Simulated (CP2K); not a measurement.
## Ni: single point with PBEsol

Ni:

```
Ni
1.0
     2.39667    0.00000    0.00000
    -0.79889    2.25960    0.00000
    -0.79889   -1.12980    1.95687
Ni
1
Direct
  0.00000 0.00000 0.00000
```

This isn't the form of Ni at room conditions, which is fcc.

- Program: CP2K 2026.2
- Task: single point
- Functional: PBEsol
- Potentials or basis: GTH_POTENTIALS Ni GTH-PBE-q18; TZVP-MOLOPT-SR-GTH basis
- Density cutoff: 8163 eV
- k mesh: 13 × 13 × 13
- Occupations: fermi-dirac, width 0.05 eV
- Spin: collinear spin, ferromagnetic start
- Starting moments: [1.0] μB

```yaml
Pressure: -2.0 GPa
Net_moment: 0.62 μB per cell
Absolute_moment: 0.69 μB per cell
Site_moments: Ni +0.62 μB
```

Wall time 6.5 min on 1 thread of Intel(R) Xeon(R) Platinum 8259CL CPU @ 2.50GHz (Skylake/Cascade Lake), on a shared host, peak memory 0.39 GiB.

Caveat: the potentials were made for another functional, which shifts forces and pressure; the basis of atomic orbitals isn't converged, which shifts pressures, moduli and gaps.
